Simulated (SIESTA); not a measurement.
The system is Cu3Pd.

```
Pd Cu
1.0
     3.69000    0.00000    0.00000
     0.00000    3.69000    0.00000
     0.00000    0.00000    3.69000
Pd Cu
1 3
Direct
  0.99602 0.00805 0.00156
  0.50065 0.50391 0.00011
  0.48824 0.99685 0.49479
  0.99401 0.48020 0.49675
```

The cell isn't the ideal one: atoms moved at random, drawn with an rms of 0.05 Å.

Base run:

| Quantity | Value |
| --- | --- |
| Program | SIESTA 5.4.2 |
| Functional | PBEsol |
| Potentials or basis | PseudoDojo 0.4 standard (PBEsol files) |
| Basis | DZP (energy shift 0.003 Ry; two zetas on semicore shells) |
| Grid cutoff | 800 Ry |
| Energy shift | 0.003 Ry |
| k mesh | 7 × 7 × 7 |
| Occupations | fermi-dirac, width 0.05 eV |
| Spin | no spin polarisation |

Its results: band gap on the k mesh none (metal or under the smearing width); pressure -3.9 GPa; largest force 0.719 eV/Å.

Q: The run is repeated on the same cell with these changes: functional from PBEsol to PBE; potentials or basis from PseudoDojo 0.4 standard (PBEsol files) to PseudoDojo 0.4 standard (PBE files). What comes out?

A: Band gap on the k mesh none (metal or under the smearing width); pressure 4.9 GPa; largest force 0.771 eV/Å.

Caveats: short orbitals over semicore shells can move pressures by several GPa; the basis of atomic orbitals isn't converged, which shifts pressures, moduli and gaps.

Wall time of the runs with 4 atoms in the input: PBE single point, 2 min on one thread of Arm Neoverse V1; PBEsol single point, 4.2 min on one thread of AMD EPYC 7R43 (Zen 3). Launch command: `siesta < Cu3Pd.fdf > Cu3Pd.out 2>&1`. This isn't a like-for-like benchmark. The hosts were shared with other jobs.
